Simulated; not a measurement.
Runs of the program on RbVF3. The structure is cubic, space group Pm-3m (No. 221). Conventional cell: a = 4.182 Å, b = 4.182 Å, c = 4.182 Å, α = 90.00°, β = 90.00°, γ = 90.00°. Rb (site symmetry m-3m) has 12 F at 2.96 Å as nearest neighbours. V (site symmetry m-3m) is surrounded by 6 F at 2.09 Å. F (site symmetry 4/mmm) has 2 V at 2.09 Å as nearest neighbours.

| spin | fixed moment (μB) | pressure (GPa) | moment (μB) |
| --- | --- | --- | --- |
| collinear, ferromagnetic start | 3.0 | (a) | 3.00 |
| collinear, ferromagnetic start | 1.5 | -0.1 | 1.50 |
| collinear, ferromagnetic start | 4.0 | 10.2 | 4.00 |
| collinear, program default start | 0.0 | (b) | 0.00 |
| collinear, ferromagnetic start | 1.0 | (c) | 1.00 |
| collinear, ferromagnetic start | 2.5 | 1.5 | 2.50 |
| collinear, ferromagnetic start | 0.5 | -0.7 | 0.50 |
| collinear, ferromagnetic start | 2.0 | 0.6 | 2.00 |

Alike in all rows: task single point; level PBE; potentials or basis built-in PAW; cell as given; k mesh 6 × 6 × 6; cutoff (eV) 420; smearing fermi-dirac 0.05 eV.

Problem. Fill in the values left out.

Solution. (a) 2.7; (b) -0.8; (c) -0.5.

Caveats: the total moment is fixed, so each spin has its own Fermi level; the thresholds are loose for stress.

Time and hardware: 8 timed runs behind this (PBE single point; inputs of 5 atoms) took 1.8 to 3.9 s of wall time each (median 3.3 s), on 2 threads of AMD EPYC 7R43 (Zen 3). Launch command: `dft run input.yaml --threads 2 --pin off --max-ram 5632MiB --backend cpu --events-out ev --progress --plain --runs-dir out`. The hosts were shared, so the times are rough. The program was a development build.
